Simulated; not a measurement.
# SnBi$_{3}$: how the energy converges with the cutoff

SnBi$_{3}$, I4/mmm, a = 4.701 Å, c = 11.328 Å. The structure is a Materials Project entry; whether it is the stable form wasn't checked. The program: PBEsol, PAW, cutoff varied, Γ-centred 12×12×12 mesh on 4 atoms, Gaussian smearing 0.10 eV; no spin polarisation. Single points at one geometry, the cutoff alone changed; ΔE is the energy at zero smearing over the run at 850 eV (runs within 0.3 meV/atom of it are left out). The runs up to 380 eV lie under the cutoff recommended for these PAW datasets.

| cutoff (eV) | ΔE (meV/atom) |
| --- | --- |
| 150 | ? |
| 200 | 7917.98 |
| 250 | 908.79 |
| 300 | 74.96 |
| 350 | 4.41 |
| 380 | 2.03 |
| 420 | 1.32 |
| 460 | 0.63 |

**Question.** Assume ΔE falls exponentially with the cutoff, fit y = ln ΔE against x, the cutoff in eV, to the other rows, and predict the missing value.

**Answer.** y = 8.977, 6.812, 4.317, 1.484, 0.708, 0.278, -0.462. Means x = 337.1, y = 3.1591; Σ(Δx)² = 51743, ΣΔxΔy = -1969; the slope is their ratio. y = 15.99 − 0.03806 x, a factor of ten per 60 eV. At 150 eV this gives ΔE = 29173.03 meV/atom. The run gave 61104.38, a ratio of 0.48. Between neighbouring rows the decay runs from a factor of ten per 41 eV to one per 214 eV, so one exponential is only a rough guide.

Cost: 12 runs of about 5.7 core-minutes in all, on Intel Xeon Platinum 8488C (Sapphire Rapids) (shared hosts).